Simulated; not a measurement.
A 2-atom cell of PbTe started from a crystallographic database, relaxed with r2SCAN, was run under altered settings. All numbers are computed, without spin polarisation but where a row says otherwise.

```
CELL_PARAMETERS angstrom
0.00000 3.26786 3.26786
3.26786 0.00000 3.26786
3.26786 3.26786 0.00000
ATOMIC_POSITIONS crystal
Te 0.50000 0.50000 0.50000
Pb 0.00000 0.00000 0.00000
```

The base run's other keys:
```yaml
kpoints:
  mp_grid: { grid: [6, 6, 6] }
hamiltonian:
  xc: r2scan
scf:
  occupations: { method: fixed }
  n_extra_bands: 4
```

It takes 6 iterations with 1807 plane waves at 500 eV and 16 k points, and leaves a mean stress of -0.01 GPa. The gap over this mesh is 1.090 eV. It ran on 4 threads of Arm Neoverse N1, on a shared host.

Outcomes, with energy and stress as changes against the base:
```
                                    setting            outcome  ΔF (meV/atom)  Δ mean stress (GPa)  gap on the mesh (eV)  iterations  wall time
                        scf.mixing.ndim: 30          converged            0.0                 0.00                 1.090           6      2.3 s
           scf.occupations: fermi_dirac 0.2          converged           -1.4                -0.01                 1.090           6      2.4 s
                     basis.ecutrho_ratio: 8          converged            0.0                 0.00                 1.090           6        3 s
                       scf.n_extra_bands: 1          converged            0.0                 0.00                 1.090           6      2.2 s
                              accuracy: low          converged            0.0                 0.00                 1.090           6      2.1 s
                         basis.ecutwfc: 250  converged, warned           +777                -0.12                 1.112           7      1.1 s
       scf.convergence.dr2_threshold: 1e-12          converged            0.0                 0.00                 1.090           9      2.7 s
                         basis.ecutwfc: 900          converged           -1.0                 0.00                 1.090           6      4.1 s
               hamiltonian.dispersion: d3bj  converged, warned           -183                -0.82                 1.090           6      2.3 s
              hamiltonian.dispersion: rvv10          converged              –                -0.88                 1.059           6      3.7 s
     scf.occupations: methfessel_paxton 0.5          converged           +1.0                +0.01                 1.089           6      2.3 s
hamiltonian.xc: pbesol (cutoff then 420 eV)          converged              –                -1.74                 0.734           6        1 s
            kpoints.mp_grid.grid: [8, 8, 1]  converged, warned           +893                +6.05                 1.033           7      3.2 s
         scf.convergence.dr2_threshold: 0.0            refused              –                    –                     –           –     0.03 s
```
A dash marks a value that wasn't obtained or can't be compared. Stress is positive in compression. Its mean hides that meshes of lower symmetry stress the axes unequally. The base took 2.4 s.

- basis.ecutwfc: 250. 609 plane waves in place of 1807. The free energy moves by +777 meV an atom, the mean stress by -0.12 GPa and the gap on the mesh by +0.022 eV (to 1.112). The basis is too small: these are errors of the cutoff. Warned: cutoff below recommended.
- hamiltonian.dispersion: d3bj. The free energy moves by -183 meV an atom, the mean stress by -0.82 GPa and the gap on the mesh by 0.000 eV (to 1.090). A pairwise correction adds to energy, forces and stress after the SCF and leaves the bands alone. Warned: dispersion damping borrowed.
- hamiltonian.xc: pbesol. The cutoff follows the functional, from 500 to 420 eV. The mean stress moves by -1.74 GPa and the gap on the mesh by -0.356 eV (to 0.734). It's another functional on the same cell, so totals aren't comparable.
- kpoints.mp_grid.grid: [8, 8, 1]. The free energy moves by +893 meV an atom, the mean stress by +6.05 GPa and the gap on the mesh by -0.057 eV (to 1.033). The mesh breaks the crystal's symmetry, so the stress, and any force that symmetry no longer fixes, lose it too. The mesh is too coarse. Warned: symmetry narrowed by mesh.
- scf.convergence.dr2_threshold: 0.0. The input is refused before any iteration. Error: invalid value for `scf.convergence.dr2_threshold`: must be finite and > 0; got 0 eV

Within 1 meV an atom, 0.1 GPa and 0.005 eV of the base stay: scf.mixing.ndim: 30; basis.ecutrho_ratio: 8; scf.n_extra_bands: 1; accuracy: low; scf.convergence.dr2_threshold: 1e-12; basis.ecutwfc: 900; scf.occupations: methfessel_paxton 0.5.

Spin-orbit coupling is left out; in compounds of Pb, Bi, Tl or Hg it can lower a gap by up to about 1 eV, split its edges or invert the bands.
